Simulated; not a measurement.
**Cs₂KAgF₆, a database entry at a rescaled volume**

```
CELL_PARAMETERS angstrom
0.00000 4.64014 4.64014
4.64014 0.00000 4.64014
4.64014 4.64014 0.00000
ATOMIC_POSITIONS crystal
F 0.77000 0.23000 0.23000
F 0.23000 0.77000 0.23000
F 0.23000 0.77000 0.77000
F 0.77000 0.23000 0.77000
F 0.23000 0.23000 0.77000
F 0.77000 0.77000 0.23000
K 0.50000 0.50000 0.50000
Ag 0.00000 0.00000 0.00000
Cs 0.25000 0.25000 0.25000
Cs 0.75000 0.75000 0.75000
```

Single point with PBE, no spin polarisation. Cutoff 420 eV, PAW datasets, 6×6×6 Γ-centred k mesh, fermi-dirac filling (width 0.1 eV).

Forces: The largest is on F5 (and as large on other atoms): 0.31 eV/Å, components (0.00, 0.00, -0.31). It makes 0° with the line to a nearest neighbour, Ag8 at 2.13 Å, pointing towards it.
Electronic structure: It is a metal, with about 8 states/eV a cell as the mean within 0.25 eV of the Fermi level, mostly F p (56 %) and Ag d (42 %).
Stress: The pressure is 0.7 GPa (compression positive), so with the atoms held at these fractions the cell would first expand.
Contacts: F–Ag at 2.13 Å: least valence density 0.51 e/Å³ and ELF 0.14 there. F–K at 2.51 Å: least valence density 0.16 e/Å³ and ELF 0.04 there. Cs–F at 3.29 Å: least valence density 0.06 e/Å³ and ELF 0.03 there. Both are smooth PAW fields, read partly inside the augmentation spheres.

Origin: a database entry at a rescaled volume. Caveats: many states at the Fermi level without spin polarisation, so a magnetic state may lie lower; the Fermi level lies in a narrow band between gaps, which spin or distortion may split.

The run behind this (10 atoms in its input) needed 2.2 min of wall time on one thread (processor not recorded). The program was a development build.
